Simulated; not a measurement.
# Li3Au (111): surface energy and levels, part 2 of 3

This session takes Li3Au and sets out to compute energy, relaxation and work function or band edges of the (111) face.

DFT PBEsol, scalar-relativistic, plane waves, PAW.

**6. Single point on the unrelaxed (111) slab**

A dipole layer in the vacuum cancels the field that periodic copies would set up if the slab's two faces differ.

input.yaml

```yaml
crystal:
  lattice:
    - [4.3970540107, 0.0, 0.0]
    - [-2.1985270053, 3.807960475, 0.0]
    - [0.0, 0.0, 24.8729938061]
  atoms:
    - { symbol: Li, position: [0.3333333333, 0.6666666667, 0.3015318565] }
    - { symbol: Li, position: [0.0, 0.0, 0.3376169735] }
    - { symbol: Au, position: [0.6666666667, 0.3333333333, 0.3737020905] }
    - { symbol: Li, position: [0.3333333333, 0.6666666667, 0.4097872075] }
    - { symbol: Li, position: [0.0, 0.0, 0.4458723245] }
    - { symbol: Li, position: [0.6666666667, 0.3333333333, 0.4819574415] }
    - { symbol: Au, position: [0.3333333333, 0.6666666667, 0.5180425585] }
    - { symbol: Li, position: [0.0, 0.0, 0.5541276755] }
    - { symbol: Li, position: [0.6666666667, 0.3333333333, 0.5902127925] }
    - { symbol: Li, position: [0.3333333333, 0.6666666667, 0.6262979095] }
    - { symbol: Au, position: [0.0, 0.0, 0.6623830265] }
    - { symbol: Li, position: [0.6666666667, 0.3333333333, 0.6984681435] }
basis:
  ecutwfc: 420
kpoints:
  mp_grid: { grid: [9, 9, 1] }
hamiltonian:
  xc: pbesol
scf:
  occupations: { method: gaussian, width: 0.1 }
output:
  forces: true
  eigenvalues: true
  write_density: true
  write_potential: true
  elf: true
  volumetric_format: npy
efield:
  axis: 3
  dipole_correction: true
  ramp_width: 0.04
```

On the command line:

```console
> dft run input.yaml --threads 2 --pin off --max-ram 5632MiB --backend cpu --events-out ev --progress --plain --runs-dir out
```

The log of the run:

```text
Warning: RAYON_NUM_THREADS=2 ignored (pool sized by the plan → 2); use --threads N
Engine: dft, aarch64-unknown-linux-gnu
Pseudopotentials: kind: paw
Pseudopotential: Li, paw, valence charge 3, recommended cutoff 420 eV (normal), Li.paw
Pseudopotential: Au, paw, valence charge 19, recommended cutoff 420 eV (normal), Au.paw
Functional definition: PBEsol
  exchange = pbesol_x
  correlation = pbesol_c
Crystal: 12 atoms, lattice volume = 416.469 Å³
Basis set: ecut = 420 eV, 8201 PW (Γ), exchange–correlation on 60×60×360 points (8 copies of the dense FFT grid, shifted against one another)
Bands: 54, of which v1, the nominal top of the filled ones, is band 42 counted from 1 (41 counted from 0)
Symmetry: 6 space group operations
Space group: P3m1 (ITA 156), of the structure as read, at distance tolerance 7.5e-5 Å
k-points: 12 of 81 (time reversal used)
Non-local potential: Li, projectors of the file, l = 0: 3, l = 1: 2, l = 2: 1
Non-local potential: Au, projectors of the file, l = 0: 3, l = 1: 2, l = 2: 2, l = 3: 1
PAW form: soft (Blöchl's): semilocal exchange-correlation on the pseudo side does not see the compensation charge
PAW frozen core: Au, regenerated for the run's functional, and the local potential with it (the file was generated under x = pbe(κ = 0.804, μ = 0.2195149727645171), c = pbe(β = 0.06672455060314922))
PAW one-centre angular grid: Li, 110 points (default); XC on 64 Gauss nodes
PAW one-centre angular grid: Au, 590 points (default); XC on 64 Gauss nodes
Initial density: superposition of atomic densities (neutral atoms: chi_scale 0, normalization atom), corrected by the library's trained network
Initial wavefunctions: pseudopotential atomic-orbital guess
Functional: x = pbesol(κ = 0.804, μ = 0.12345679012345678), c = pbesol(β = 0.046)
SCF iter   1: F=—  HF=-40851.128482 eV  |F-HF|=—  |Δ(HF+E_count)|=         —  Δρ=2.44e-3  dr2=2.09e-1  ethr=1.77e-3  p=0.009 e·Å  D=3.96e-3 V/Å  ΔV_dip=-0.10 eV  dr2_dipole=1.30e-1  V_vac-E_F(+/−)=2.98/3.08 eV  ⟨swp⟩=14.0  Hψ=3714  notcnv=0  defer=6
efield: sawtooth ramp at fractional position 0.9800 (placed from the atoms, in the widest stretch of the axis that holds none; the zero of the levels goes with the place), width 0.0400; the density the first Hamiltonian is built on has a dipole p = 0.009 e·Å; the dipole correction subtracts the counter field D = 3.96e-3 V/Å, which shifts the + side's vacuum level by -0.10 eV against the − side's; the planar-averaged density in the ramp window peaks in size at 2.8e-5 e/Å³
preconditioner: auto → LDOS  [metal: Δε(μ)=0.065 eV  Ē_g=6.444 eV  σ=0.100 eV  W_gap=0.34  n_scr=82 (ndim 8)  ℏωp=11.8 eV  f_vac=0.502  D(μ)=4.21/eV (n_scr^D=10)  β→1.0]
SCF iter   2: F=—  HF=-40851.120807 eV  |F-HF|=—  |Δ(HF+E_count)|=   7.67e-3  Δρ=2.17e-3  dr2=2.48e-2  ethr=2.49e-4  p=-0.007 e·Å  D=-2.87e-3 V/Å  ΔV_dip=0.07 eV  dr2_dipole=8.00e-6  V_vac-E_F(+/−)=3.21/3.14 eV  ⟨swp⟩=2.1  Hψ=1033  notcnv=0  defer=59
SCF iter   3: F=—  HF=-40851.118115 eV  |F-HF|=—  |Δ(HF+E_count)|=   2.69e-3  Δρ=1.42e-3  dr2=1.32e-2  ethr=2.95e-5  p=-0.006 e·Å  D=-2.75e-3 V/Å  ΔV_dip=0.07 eV  dr2_dipole=1.58e-3  V_vac-E_F(+/−)=3.21/3.14 eV  ⟨swp⟩=2.0  Hψ=1056  notcnv=0  defer=59
SCF iter   4: F=—  HF=-40851.115629 eV  |F-HF|=—  |Δ(HF+E_count)|=   2.49e-3  Δρ=4.10e-4  dr2=1.65e-3  ethr=1.58e-5  p=-0.007 e·Å  D=-3.05e-3 V/Å  ΔV_dip=0.08 eV  dr2_dipole=3.86e-4  V_vac-E_F(+/−)=3.22/3.15 eV  ⟨swp⟩=2.0  Hψ=741  notcnv=0  defer=59
SCF iter   5: F=—  HF=-40851.115429 eV  |F-HF|=—  |Δ(HF+E_count)|=   2.01e-4  Δρ=1.29e-4  dr2=1.06e-4  ethr=1.96e-6  p=-0.007 e·Å  D=-3.05e-3 V/Å  ΔV_dip=0.08 eV  dr2_dipole=7.06e-6  V_vac-E_F(+/−)=3.24/3.16 eV  ⟨swp⟩=2.0  Hψ=794  notcnv=0  defer=59
SCF iter   6: F=—  HF=-40851.115377 eV  |F-HF|=—  |Δ(HF+E_count)|=   5.20e-5  Δρ=2.16e-5  dr2=5.50e-6  ethr=1.27e-7  p=-0.007 e·Å  D=-2.99e-3 V/Å  ΔV_dip=0.07 eV  dr2_dipole=1.46e-6  V_vac-E_F(+/−)=3.24/3.16 eV  ⟨swp⟩=2.0  Hψ=1010  notcnv=0  defer=59
SCF iter   7: F=—  HF=-40851.115586 eV  |F-HF|=—  |Δ(HF+E_count)|=   2.10e-4  Δρ=1.19e-5  dr2=1.91e-6  ethr=6.55e-9  p=-0.007 e·Å  D=-2.84e-3 V/Å  ΔV_dip=0.07 eV  dr2_dipole=8.35e-11  V_vac-E_F(+/−)=3.24/3.17 eV  ⟨swp⟩=2.0  Hψ=854  notcnv=0  defer=57
SCF iter   8: F=—  HF=-40851.115587 eV  |F-HF|=—  |Δ(HF+E_count)|=   2.11e-7  Δρ=4.90e-6  dr2=1.90e-7  ethr=2.27e-9  p=-0.006 e·Å  D=-2.71e-3 V/Å  ΔV_dip=0.07 eV  dr2_dipole=2.00e-10  V_vac-E_F(+/−)=3.24/3.17 eV  ⟨swp⟩=2.0  Hψ=827  notcnv=0  defer=57
SCF iter   9: F=-40851.115587 eV  HF=-40851.115587 eV  |F-HF|=9.00e-9  |Δ(HF+E_count)|=   7.66e-9  Δρ=1.80e-6  dr2=1.92e-8  ethr=1.19e-10  p=-0.006 e·Å  D=-2.69e-3 V/Å  ΔV_dip=0.07 eV  dr2_dipole=5.59e-10  V_vac-E_F(+/−)=3.24/3.17 eV  ⟨swp⟩=20.4  Hψ=4858  notcnv=0
SCF 1 converged in 9 iterations: F = -40851.115587 eV  dr2 = 1.92e-8
WARN: The output density's exchange-correlation potential varies sharply where the density is thin. Do not read a vacuum level from v_tot or v_xc, or from such a field of the output density. On a cell that repeats whose density bears no net charge and no dipole along the vacuum's axis use v_es (v_loc + v_h of the components); under efield.dipole_correction with no amplitude use v_es + v_field, which holds any external_charges[].barrier, or the levels of the report's work_function block, which leave it out; under a non-zero efield.amplitude the vacuum is tilted and has no level; on a cell that repeats and bears such a dipole with no correction it is tilted too, and efield.dipole_correction with no amplitude gives each side of its ramp a level where efield: is served; in a cell that repeats whose density bears a net charge (total_charge, or a fill off its count) it is curved and has none; of a slab under crystal.periodic whose density bears no net charge use v_es, which has a level on each side, short of where the two are joined; of another it falls or rises all the way out and has none; of a slab beside external_charges read slab_vacuum_level instead, which it has where they leave it neutral. The grid or the basis barely resolves most such structure, and the values can differ between equally converged runs; as a rule a tighter scf.convergence.dr2_threshold does not remove it. Where the density itself ripples (under the LDA too) a higher basis.ecutwfc lessens it. The files hold the spikes' plane waves up to the density's cutoff. Files: v_tot_of_output_density and the like, and their columns of v_z.tsv (output.write_potential); v_xc_of_output_density and the like, and their columns of v_comp_z.tsv (output.write_potential_components). Measured: with its Gaussian average of σ = 0.25 Å subtracted twice, the exchange-correlation potential is over 0.1 eV at 4478 of the grid points where the equally averaged density (valence and model cores) is under 1e-3 e/Å³, and 1.06 eV at the most among them, at an averaged density of 2.7e-7 e/Å³. The input density's (outcome.potential() and, of a run that writes arrays, v_tot and v_xc) is over 0.1 eV, so measured, at 280 points of its own thin density, 0.425 eV at the most. See output.write_potential in the manual, Limitations
SCF converged after 9 iterations
Free energy (F): -40851.115587 eV
Harris-Foulkes:  -40851.115587 eV  (|F-HF|=9.00e-9)
Internal energy: -40851.093880 eV  (E = F + TS)
E sigma→0 (E₀):  -40851.104733 eV
Entropy (-TS):   -0.021707 eV (-1.809 meV/atom)
Fermi energy:    1.413916 eV
Dipole field:    D = -0.002670 V/Å  (p = -0.006146 e·Å, saw-weighted, corrected)
Work function:   Φ+ = 3.2389 eV   Φ− = 3.1725 eV
Levels:          The Fermi level and band energies are counted from a zero that moves with the ramp; work functions are not
--- Per-component energies (eV) ---
  E_band       = -2513.703236
  E_kinetic    = 2012.715641
  E_local      = -62396.370543  (includes V_loc(G=0)·N_el)
  E_nonlocal   = -72.383574
  E_hartree    = 30041.552593
  E_xc         = -773.571211
  E_vxc        = -945.340517  (∫ρ·V_xc dr)
  E_paw        = -28871.846992  (= ΣΔE_a)
  E_vpaw       = -1195.511012  (= ΣTr[D̂ρ^β])
  E_aug_tail   = 0.004286  (compensation charges beyond the density's cutoff)
  E_efield     = 0.000008  (sawtooth field / dipole correction)
  E_vefield    = 0.057542  (∫n·V_field dr)
  E_ewald      = 19207.877475
  E_core_change = 0.928437  (= ΣΔE_core)
  E_smearing   = -0.021707  (= −TS)
  E_closure    = 0.000000  (closes the sum)
  Σ components = -40851.115587   (vs F -40851.115587, Δ=0.00e0)
--- Forces (eV/Å), atoms counted from 1 ---
  atom   1  Li    -0.00000000    -0.00000000    -0.01641613
  atom   2  Li     0.00000000     0.00000000     0.27749203
  atom   3  Au    -0.00000000     0.00000000    -0.26667174
  atom   4  Li     0.00000000    -0.00000000     0.00854584
  atom   5  Li     0.00000000     0.00000000     0.01528413
  atom   6  Li    -0.00000000     0.00000000    -0.02601978
  atom   7  Au     0.00000000    -0.00000000    -0.00953841
  atom   8  Li     0.00000000    -0.00000000     0.04318615
  atom   9  Li    -0.00000000    -0.00000000    -0.04422668
  atom  10  Li     0.00000000     0.00000000     0.34026914
  atom  11  Au    -0.00000000    -0.00000000    -0.58584233
  atom  12  Li     0.00000000    -0.00000000     0.26392938
  max |Σ_I F_I| component: 8.42e-6 eV/Å
--- Band table (eV; the first three rows and the last of 12) ---
  k-point 0: bands = ["-104.2640", "-104.2000", "-104.0635", "-55.6295", "-55.6295", "-55.6279", "-55.5785", "-55.5785", "-55.5338", "-55.4573", "-55.4573", "-55.4150", "-45.2642", "-44.6221", "-44.2834", "-44.1745", "-44.1598", "-43.7502", "-43.7089", "-43.5673", "-43.5443", "-4.3960", "-3.9331", "-3.5786", "-3.0169", "-3.0169", "-2.9769", "-2.9769", "-2.9735", "-2.8881", "-2.8881", "-2.6932", "-2.6468", "-2.6468", "-2.5572", "-2.5572", "-2.4549", "-2.4549", "-2.2647", "-0.1419", "1.0360", "2.3885", "3.6530", "4.6275", "4.7313", "4.7840", "4.7840", "5.2796", "5.2796", "5.5713", "5.5713", "6.0716", "6.3353", "6.3353"]
  k-point 1: bands = ["-104.2640", "-104.2000", "-104.0635", "-55.6296", "-55.6296", "-55.6279", "-55.5785", "-55.5785", "-55.5338", "-55.4574", "-55.4573", "-55.4150", "-45.2642", "-44.6221", "-44.2832", "-44.1744", "-44.1597", "-43.7502", "-43.7089", "-43.5673", "-43.5444", "-4.2962", "-3.8331", "-3.4821", "-3.0133", "-2.9820", "-2.9788", "-2.9591", "-2.9354", "-2.8818", "-2.8523", "-2.7462", "-2.6629", "-2.6322", "-2.5722", "-2.5545", "-2.4727", "-2.4558", "-2.2453", "-0.0160", "1.1306", "2.4642", "3.5909", "3.7624", "3.9502", "4.3054", "4.7062", "4.7366", "4.8323", "5.1463", "5.7495", "6.1300", "6.3852", "6.6033"]
  k-point 2: bands = ["-104.2640", "-104.2000", "-104.0635", "-55.6297", "-55.6296", "-55.6279", "-55.5787", "-55.5785", "-55.5337", "-55.4575", "-55.4573", "-55.4149", "-45.2641", "-44.6220", "-44.2829", "-44.1741", "-44.1597", "-43.7503", "-43.7091", "-43.5673", "-43.5446", "-4.0187", "-3.5782", "-3.2706", "-2.9881", "-2.9525", "-2.9142", "-2.9116", "-2.8591", "-2.8231", "-2.7777", "-2.7666", "-2.6730", "-2.6649", "-2.5856", "-2.5540", "-2.4725", "-2.4546", "-2.1980", "0.3302", "1.3613", "2.0852", "2.5725", "2.8971", "3.0152", "3.5281", "3.8434", "4.0493", "5.0115", "5.0458", "5.1438", "5.8426", "6.2613", "6.5749"]
  k-point 11: bands = ["-104.2640", "-104.2000", "-104.0635", "-55.6299", "-55.6299", "-55.6278", "-55.5788", "-55.5788", "-55.5337", "-55.4577", "-55.4576", "-55.4149", "-45.2638", "-44.6218", "-44.2820", "-44.1734", "-44.1596", "-43.7503", "-43.7095", "-43.5672", "-43.5452", "-3.1036", "-3.0661", "-3.0622", "-2.8253", "-2.8181", "-2.7796", "-2.7377", "-2.7346", "-2.6977", "-2.6747", "-2.6274", "-2.6144", "-2.5871", "-2.5118", "-2.4663", "-2.1296", "-2.1072", "-1.9409", "0.4724", "0.5471", "0.6221", "1.3179", "1.3427", "1.4517", "2.3889", "2.6575", "3.0801", "3.4558", "4.5672", "5.4038", "5.9197", "6.5554", "7.1339"]
```

It took 18 s on 2 threads of Arm Neoverse V2, shared host; peak memory 0.71 GiB.

From the log: work function 3.24 eV (top face), 3.17 eV (bottom face); dipole along +c -0.006 e·Å per cell.

Plane-averaged electrostatic potential energy of an electron across the slab, counted from the Fermi level:

z (Å), V (eV) and a bar:
```
     1.66       3.17 ##############################
     2.21       3.17 ##############################
     2.49       3.17 ##############################
     3.04       3.17 ##############################
     3.32       3.17 ##############################
     3.87       3.16 ##############################
     4.42       3.14 ##############################
     4.70       3.12 ##############################
     5.25       3.04 #############################
     5.53       2.95 #############################
     6.08       2.58 ############################
     6.63       1.72 #########################
     6.91       0.81 #######################
     7.46      -1.52 ################
     7.74      -1.65 ###############
     8.29      -2.44 #############
     8.57      -4.18 ########
     9.12      -6.63 
     9.67      -6.14 ##
     9.95      -4.58 ######
    10.50      -1.59 ###############
    10.78      -1.40 ################
    11.33      -1.43 ################
    11.88      -2.24 ##############
    12.16      -4.08 ########
    12.71      -6.63 
    12.99      -6.73 
    13.54      -4.64 ######
    14.09      -1.73 ###############
    14.37      -1.58 ###############
    14.92      -1.64 ###############
    15.20      -1.72 ###############
    15.75      -4.19 ########
    16.31      -6.67 
    16.58      -6.72 
    17.13      -4.31 #######
    17.41      -1.96 ##############
    17.96       1.37 ########################
    18.24       2.24 ###########################
    18.79       2.89 #############################
    19.35       3.12 ##############################
    19.62       3.17 ##############################
    20.17       3.22 ##############################
    20.45       3.23 ##############################
    21.00       3.23 ##############################
    21.56       3.24 ##############################
    21.83       3.24 ##############################
    22.39       3.24 ##############################
    22.66       3.24 ##############################
    23.21       3.24 ##############################
```

Density in a lattice plane of the grid's cell (edges 4.40 and 24.87 Å, at 0.000 of the third edge), which holds Li and Au.

Ten even steps from ' ' (0.00 e/Å³) to '@' (11.22 e/Å³):
```
            
            
            
            
            
..          
@@::      ::
            
##          
            
##          
            
--          
            
            
            
            
            
            
            
```
Columns run along the first of these edges and rows up along the second, over one cell in 6 and 20 even steps from the bottom left corner. Atoms in the plane (fractional): Li at (0.00, 0.34), Li at (0.00, 0.45), Li at (0.00, 0.55), Au at (0.00, 0.66).

ELF in the same plane.

Ten even steps from ' ' (0.00) to '@' (0.98):
```
            
            
            
            
::::......::
==----..----
**==--::--==
::----::----
@@  ------  
::----------
@@  ------  
..----------
@@  ------  
  ..==--==..
======--====
............
            
            
            
            
```
Columns run along the first of these edges and rows up along the second, over one cell in 6 and 20 even steps from the bottom left corner. Atoms in the plane (fractional): Li at (0.00, 0.34), Li at (0.00, 0.45), Li at (0.00, 0.55), Au at (0.00, 0.66).

Both are smooth fields of the valence electrons: close to the nuclei they are not physical.

The highest ELF values outside the cores: 0.53 outside the outer layer, 1.9 Å from Li.

**7. Variant: symmetry.detect false, preconditioner local_kerker**

Edit input.yaml of step 6 so:

```diff
@@ -18,2 +18,3 @@
     - { symbol: Li, position: [0.6666666667, 0.3333333333, 0.6984681435] }
+  symmetry: { detect: false }
 basis:
@@ -26,2 +27,3 @@
   occupations: { method: gaussian, width: 0.1 }
+  mixing: { preconditioner: local_kerker }
 output:
@@ -29,6 +31,2 @@
   eigenvalues: true
-  write_density: true
-  write_potential: true
-  elf: true
-  volumetric_format: npy
 efield:
```

On the command line:

```console
> dft run input.yaml --threads 2 --pin off --max-ram 5632MiB --backend cpu --events-out ev --progress --plain --runs-dir out
```

The log of the run (excerpt; [...] marks lines left out):

```text
Warning: RAYON_NUM_THREADS=2 ignored (pool sized by the plan → 2); use --threads N
[...]
[... 4 set-up lines as earlier in the session ...]
[...]
Crystal: 12 atoms, lattice volume = 416.469 Å³
[...]
  atom   1  Li    -0.00000000     0.00000000    -0.01640499
  atom   2  Li     0.00000001     0.00000002     0.27750884
  atom   3  Au     0.00000007     0.00000028    -0.26664709
  atom   4  Li     0.00000001     0.00000000     0.00854239
  atom   5  Li     0.00000002     0.00000002     0.01527356
  atom   6  Li     0.00000000     0.00000003    -0.02604174
  atom   7  Au     0.00000022     0.00000016    -0.00955034
  atom   8  Li     0.00000002     0.00000000     0.04317067
[...]
--- Band table (eV; the first three rows and the last of 41) ---
[...]
```

Run time: 50 s. Hardware: 2 threads of Arm Neoverse V2, shared host; peak memory 0.97 GiB.

| run | ending | energy change | gap (eV) | force (eV/Å) | cycles | time |
| --- | --- | --- | --- | --- | --- | --- |
| step 6 | converged | 0 | 0.00 | 0.59 | 9 | 18 s |
| variant | converged | 0.0 meV/atom | 0.00 | 0.59 | 12 | 50 s |

With the changed use of symmetry and mixing the energy agrees within 0.5 meV/atom.

(Continued in part 3 of 3.)
